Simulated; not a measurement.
ZrH: from a guess to a relaxed structure

Computed with DFT PBE, scalar-relativistic, plane waves, PAW. Cutoff 420 eV, Gaussian smearing, Γ-centred meshes. Cell and atoms relax first on a coarse mesh and then on a finer one. In between, the cell is made exact in the group found at 0.06 Å. In metals the finer mesh still leaves noise of several meV/atom or more. The steps can't lower the symmetry of their start. No spin polarisation in the relaxation; trial moments died out in a coarse test.

A trial structure of ZrH was built thus: random cell by space group and Wyckoff sites (P4/mmm, No. 123). Its size is a rough estimate.

```xyz
2
Lattice="3.1890 0.0000 0.0000 0.0000 3.1890 0.0000 0.0000 0.0000 2.3971" Properties=species:S:1:pos:R:3 pbc="T T T"
Zr    0.0000    0.0000    0.0000
H     1.5945    1.5945    1.1986
```

Energies over the elements count from the elements' standard structures at the same level (H₂ as a molecule), with no fitted energy shifts.

Question: Where does the relaxation end?

Answer: The symmetry goes from P4/mmm (No. 123) to Pm-3m (No. 221). The end has the caesium chloride type. The volume per atom grows by 2.1 %, from 12.2 to 12.4 Å³. The shortest distance goes from 2.40 Å (H–H and Zr–Zr) to 2.53 Å (Zr–H). The energy falls by about 0.45 eV/atom (the start's value is from the coarse mesh). Conventional cell: a = 2.920 Å. Around Zr lie 8 H at 2.53 Å and 6 Zr at 2.92 Å; H has 8 Zr at 2.53 Å and 6 H at 2.92 Å.

Space group Pm-3m (No. 221). a = 2.920 Å, b = 2.920 Å, c = 2.920 Å, α = 90.00°, β = 90.00°, γ = 90.00°
| atom | site | symmetry | x | y | z |
| --- | --- | --- | --- | --- | --- |
| Zr | 1a | m-3m | 0.0000 | 0.0000 | 0.0000 |
| H | 1b | m-3m | 0.5000 | 0.5000 | 0.5000 |

Question: Give its energy and gap.

Answer:

| Quantity | Value |
| --- | --- |
| Formation energy | +0.24 eV/atom |
| Gap on the 18×18×18 mesh of the 2-atom cell | 0 eV (a metal) |

It can't be a ground state, since the elements alone are lower.

The last run used Gaussian smearing of 0.10 eV. With hydrogen, zero-point motion can shift formation energies by some tens of meV/atom. Symmetry constrained the relaxation, so the result can be a saddle point. Another cell of ZrH relaxed alike, in P4_2/mmc (a cell as deposited in COD), lies 0.67 eV/atom lower, so this cell isn't the stable form at this level.

Wall times, where recorded: PBE single point (2 runs, 2 atoms), 1.5 to 2.1 s each; PBE cell relaxation (3 runs, 2 to 4 atoms), 12 to 49 s each. They ran on one thread of Arm Neoverse V1. Launch command: `dft run input.yaml --threads 1 --pin off --max-ram 2560MiB --backend cpu --events-out ev --progress --plain --runs-dir out`. The times give a sense of scale, and aren't a controlled comparison. The hosts were shared, and the program was a development build.
